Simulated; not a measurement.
Input and command of a calculation (plane waves; scalar-relativistic PAW potentials unless the input names others):

```yaml
crystal:
  lattice:
    - [4.952216593, 0.0, 0.0]
    - [-2.4761082965, 4.2887453746, 0.0]
    - [0.0, 0.0, 5.4174953921]
  atoms:
    - { symbol: Si, position: [0.0, 0.5, 0.3333333333] }
    - { symbol: Si, position: [0.5, 0.5, 0.6666666667] }
    - { symbol: Si, position: [0.5, 0.0, 0.0] }
    - { symbol: O, position: [0.5839605948, 0.7919802974, 0.8333333333] }
    - { symbol: O, position: [0.7919802974, 0.5839605948, 0.5] }
    - { symbol: O, position: [0.7919802974, 0.2080197026, 0.1666666667] }
    - { symbol: O, position: [0.4160394052, 0.2080197026, 0.8333333333] }
    - { symbol: O, position: [0.2080197026, 0.4160394052, 0.5] }
    - { symbol: O, position: [0.2080197026, 0.7919802974, 0.1666666667] }
basis:
  ecutwfc: 420
kpoints:
  mp_grid: { grid: [6, 6, 4] }
hamiltonian:
  xc: pbe
  hubbard: { sites: [{ species: O, l: f, u_eff: 30.0 }] }
scf:
  occupations: { method: gaussian, width: 0.05 }
  max_iter: 75
output:
  forces: true
  eigenvalues: true
  stress: true
```

```bash
dft run input.yaml --threads 2 --pin off --max-ram 5120MiB --backend cpu --events-out ev --progress --plain --runs-dir out
```

What is wrong with this input?

The program refuses it, because of a U on a shell that isn't there (hamiltonian.hubbard: not typed → {"sites": [{"species": "O", "l": "f", "u_eff": 30.0}]}). Without that key it is accepted.

Abridged log:
```
Error: inconsistent input (hamiltonian.hubbard.sites[].l, hamiltonian.hubbard.sites[].shell): the file of O doesn't list 4f, and it can't be added: PBE doesn't bind the shell 4f of the free atom, whose level lies at +1.15 eV. Type an atom or ion with it (hamiltonian.pseudopotentials.projection_atoms), take another file or name another shell
```